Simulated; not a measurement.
**MgRh under changes of volume**

One of the cells (14.884 Å³/atom); the others are scaled copies at fixed shape and fractional positions:

```
Rh Mg
1.0
     3.09920    0.00000    0.00000
     0.00000    3.09920    0.00000
     0.00000    0.00000    3.09920
Rh Mg
1 1
Direct
  0.50000 0.50000 0.50000
  0.00000 0.00000 0.00000
```

| Property | Result |
| --- | --- |
| Program | unnamed code |
| Functional | PBE |
| Potentials or basis | all-electron LAPW, scalar-relativistic |
| Cutoff | 246 eV (chosen from the basis error) |
| Basis error allowed | 0.0005 eV/atom |
| k mesh | 9 × 9 × 9 |
| Occupations | fermi-dirac, width 0.05 eV |
| Spin | no spin polarisation |

```tsv
volume (Å³/atom)	energy over the lowest point (meV/atom)	pressure (GPa)
13.991	40.45	11.6
14.289	?	?
14.586	9.65	5.3
14.884	2.46	2.6
15.182	0.00	0.2
15.479	1.79	-2.0
15.777	7.40	-4.0
```

What does the run at 14.289 Å³/atom give?

Energy over the lowest point 22.11 meV/atom; pressure 8.2 GPa.

Worked out: A Birch-Murnaghan fit of order 3 (a polynomial in V^(-2/3)) to the other rows has its minimum at 15.20 Å³/atom with B0 = V·E''(V) = 116 GPa and B' = 4.5. It gives 22.09 meV/atom at 14.289 Å³/atom, against the run's 22.11, and -dE/dV = 8.2 GPa, against 8.2.

Energies are extrapolated to zero smearing.

Time and hardware: 7 timed runs behind this (PBE single point; inputs of 2 atoms) took 14 to 15 s of wall time each (median 14 s), on one thread of Intel Xeon at 2.5 GHz (Skylake/Cascade Lake). Launch command: `dft run input.yaml --threads 1 --pin off --max-ram 3072MiB --backend cpu --events-out ev --progress --plain --runs-dir out`. The hosts were shared with other jobs. The program was a development build.
